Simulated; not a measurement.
Space group Pm-3m (No. 221). a = 3.623 Å, b = 3.623 Å, c = 3.623 Å, α = 90.00°, β = 90.00°, γ = 90.00°
```tsv
atom	site	symmetry	x	y	z
Ni	3c	4/mm.m	0.5000	0.0000	0.5000
Pt	1a	m-3m	0.0000	0.0000	0.0000
```

Equation of state of this Ni3Pt structure (not necessarily the ground state), with shape and atoms relaxed at each volume where symmetry leaves them free. It has no gap at any of these volumes. These are results of an electronic-structure code, DFT r2SCAN, scalar-relativistic, plane waves, PAW, not measurements.

Settings: cutoff 500 eV, Γ-centred mesh 12×12×12 on the computed 4-atom cell, Gaussian smearing of 0.10 eV; collinear spin.

```csv
V (Å³/atom),E − E(largest V) (meV/atom),P (GPa)
11.174,7.20,16.28
11.531,-18.89,7.42
11.888,-26.90,0.00
12.244,-19.73,-6.18
12.601,0.00,-11.30
```

Q: Fit a third-order Birch–Murnaghan equation to E(V).

A: V0 = 11.89 Å³/atom, B0 = 226 GPa, B0' = 5.0.

The state reached may not be the lowest one. Spin-orbit coupling is left out, which matters for the bands of heavy elements.

Cost: 5 runs of about 25 core-minutes in all, on Arm Neoverse N1 (shared hosts).